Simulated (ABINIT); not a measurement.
The system is PtRh.

```
Pt Rh
1.0
     1.37026    0.79112    4.47624
    -1.37026    0.79112    4.47624
     0.00000   -1.58224    4.47624
Pt Rh
1 1
Cartesian
  0.0000 0.0000 0.0000
  0.0000 0.0000 6.7144
```

The cell comes from a database or a generator and needn't be the stable form of this composition.

```yaml
Program: ABINIT 10.8.3 (patched build)
Task: single point
Functional: PBE
Potentials_or_basis: JTH PAW PBE v2.0
Cutoff: 435 eV
k_mesh: 11 × 11 × 11
Occupations: fermi-dirac, width 0.05 eV
Spin: no spin polarisation
```

On this cell: pressure 5.8 GPa; largest force under 0.003 eV/Å; band gap on the k mesh none (metal or under the smearing width).

The same run follows on a disturbed copy (atoms moved at random, drawn with an rms of 0.05 Å):

```xyz
2
Lattice="1.3703 0.7911 4.4762 -1.3703 0.7911 4.4762 0.0000 -1.5822 4.4762" Properties=species:S:1:pos:R:3 pbc="T T T"
Pt   -0.0355    0.0591   -0.0040
Rh   -0.0037    0.0211    6.6468
```

Question: What changes?

Answer: The energy (extrapolated to zero smearing) moves by +15.7 meV/atom; pressure 6.5 GPa; largest force 0.862 eV/Å; band gap on the k mesh none (metal or under the smearing width).

Forces on the atoms (eV/Å):
```
Pt   0.114 -0.139 -0.843
Rh  -0.114  0.139  0.843
```

Stress tensor (GPa, compression positive):
```
 6.36  0.13 -0.15
 0.13  6.72  0.34
-0.15  0.34  6.45
```

Cost: of two timed runs behind this (PBE single point; inputs of 2 atoms), the shorter needed 4 min of wall time and the longer 17 min, on one thread of Arm Neoverse V1. Launch command: `abinit run.abi > log 2>&1`. The hosts were shared, so the times are rough.
